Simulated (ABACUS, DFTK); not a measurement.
This is a calculation of CaC2 for ABACUS 3.10.1. The cell comes from a database or a generator and needn't be the stable form of this composition.

Contents of INPUT:

```
INPUT_PARAMETERS
suffix              CaC2
calculation         scf
basis_type          pw
pseudo_dir          ./
symmetry            1
dft_functional      pbesol
ecutwfc             82
pseudo_rcut         7
nspin               1
nbands              13
ks_solver           dav
smearing_method     fd
smearing_sigma      0.00367493
scf_thr             1e-08
scf_nmax            100
mixing_type         broyden
mixing_beta         0.7
cal_force           1
cal_stress          1
out_chg             1
out_pot             2
out_elf             1
```

Contents of STRU:

```
ATOMIC_SPECIES
Ca 40.0780 Ca.upf
C 12.0110 C.upf

LATTICE_CONSTANT
1.8897261246

LATTICE_VECTORS
-1.9342985994 1.9342985994 3.2021112425
1.9342985994 -1.9342985994 3.2021112425
1.9342985994 1.9342985994 -3.2021112425

ATOMIC_POSITIONS
Direct

Ca
0.0
1
0.0000000000 0.0000000000 0.0000000000 1 1 1

C
0.0
2
0.4021072800 0.4021072800 0.0000000000 1 1 1
0.5978927200 0.5978927200 0.0000000000 1 1 1
```

Contents of KPT:

```
K_POINTS
0
Gamma
10 10 10 0 0 0
```

Potentials or basis: PseudoDojo NC SR 0.4.1 PBEsol standard, plane waves.

The run is started by

```sh
$ OMP_NUM_THREADS=1 mpirun -np 4 abacus > log
```

**Question.** Set up the same calculation for DFTK 0.8.2. Potentials or basis there: PseudoDojo SR PBEsol 0.4.1 standard (PBEsol), cutoff 1116 eV.

**Answer.** As run (cutoffs and basis follow the program's own potentials, and thresholds, step limits or extra output files can differ):

File run.jl:

```julia
using DFTK
using PseudoPotentialData
using Unitful, UnitfulAtomic
using LinearAlgebra, Printf
include("save.jl")
disable_threading()

# lattice vectors are the columns
lattice = austrip(1u"Å") * [ -1.9342985994   1.9342985994   1.9342985994;
             1.9342985994  -1.9342985994   1.9342985994;
             3.2021112425   3.2021112425  -3.2021112425]
symbols   = [:Ca, :C, :C]
positions = [[0.0, 0.0, 0.0],
             [0.40210728, 0.40210728, 0.0],
             [0.59789272, 0.59789272, 0.0]]
pseudopotentials = PseudoFamily("dojo.nc.sr.pbesol.v0_4_1.standard.upf")
elements = Dict(s => ElementPsp(s, pseudopotentials) for s in unique(symbols))
atoms    = [elements[s] for s in symbols]

build_model(lattice, positions; symmetries=true) =
    model_DFT(lattice, atoms, positions;
              functionals=PBEsol(),
              temperature=austrip(0.05u"eV"),
              smearing=Smearing.FermiDirac(),
              symmetries)
Ecut  = 41.0  # hartree
kgrid = [10, 10, 10]
tol   = 1e-6
to_GPa = ustrip(uconvert(u"GPa", 1u"hartree/bohr^3"))

model = build_model(lattice, positions)
basis = PlaneWaveBasis(model; Ecut, kgrid)
display(basis)
scfres = self_consistent_field(basis;
                               tol,
                               nbandsalg=AdaptiveBands(model; n_bands_converge=14))
display(scfres.energies)
@printf "Fermi level: %.6f eV\n" ustrip(auconvert(u"eV", something(scfres.εF, NaN)))
forces = compute_forces_cart(scfres)
println("Forces (eV/Å)")
for (s, f) in zip(symbols, forces)
    @printf "%-3s %12.6f %12.6f %12.6f\n" s ustrip.(auconvert.(u"eV/Å", f))...
end
stress = compute_stresses_cart(scfres)
println("Stress (GPa)")
display(round.(stress * to_GPa; digits=4))
println("Levels at the first k-point (eV): ", round.(ustrip.(auconvert.(u"eV", scfres.eigenvalues[1][1:scfres.n_bands_converge])); digits=4))
save_scf!(scfres; forces, stress)
```

Potentials or basis: dojo.nc.sr.pbesol.v0_4_1.standard.upf (PBEsol).

Run with:

```sh
$ julia --threads=1 run.jl  # save.jl only writes the numbers to a file and isn't shown; printed stress counts tension as positive
```

Both were run:

|  | ABACUS | DFTK |
| --- | --- | --- |
| Pressure | -1.2 GPa | -1.2 GPa |
| Largest force | 0.757 eV/Å | 0.757 eV/Å |

Pressure is positive in compression.

Wall time with 3 atoms in the input: PBEsol single point in ABACUS, 29 s on 4 MPI ranks of Intel Xeon Platinum 8375C (Ice Lake). The hosts were shared, so the times are rough.
